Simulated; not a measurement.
Input and command of a calculation (plane waves; scalar-relativistic PAW potentials unless the input names others):

```yaml
crystal:
  lattice:
    - [-1.9120816148, 1.9120816148, 4.281540738]
    - [1.9120816148, -1.9120816148, 4.281540738]
    - [1.9120816148, 1.9120816148, -4.281540738]
  atoms:
    - { symbol: Ti, position: [0.0, 0.0, 0.0] }
    - { symbol: Al, position: [0.5, 0.5, 0.0] }
    - { symbol: Al, position: [0.75, 0.25, 0.5] }
    - { symbol: Al, position: [0.25, 0.75, 0.5] }
basis:
  ecutwfc: 500
kpoints:
  mp_grid: { grid: [18, 18, 18] }
hamiltonian:
  xc: r2scan
  pseudopotentials: { kind: nc }
scf:
  occupations: { method: gaussian, width: 0.1 }
  max_iter: 100
output:
  forces: true
  eigenvalues: true
  stress: true
magnetization:
  spin_polarized: true
  spin_orbit: true
```

```bash
dft run input.yaml --threads 1 --pin off --max-ram 2560MiB --backend cpu --events-out ev --progress --plain --runs-dir out
```

**Question.** What is wrong with this input?

**Answer.** The program refuses it, because of spin-orbit coupling on scalar files and without noncollinear: true (magnetization: not typed → {"spin_polarized": true, "spin_orbit": true}; hamiltonian.pseudopotentials: not typed → {"kind": "nc"}). Without those keys it is accepted.

Abridged log:
```
Error: 2 input errors — fix all and re-run
  1. inconsistent input (magnetization.spin_orbit, magnetization.noncollinear): true requires noncollinear: true — spin–orbit coupling acts on 2-spinor wavefunctions; set both flags
  2. inconsistent input (magnetization.spin_orbit, hamiltonian.pseudopotentials.kind): true requires a fully-relativistic hamiltonian.pseudopotentials.kind (nc_fr or paw_fr), or kind: all_electron without datasets and paw, which then solves Dirac's equation on LAPW. paw_fr resolves this project's PAW files (source: dft) by j as it reads them
```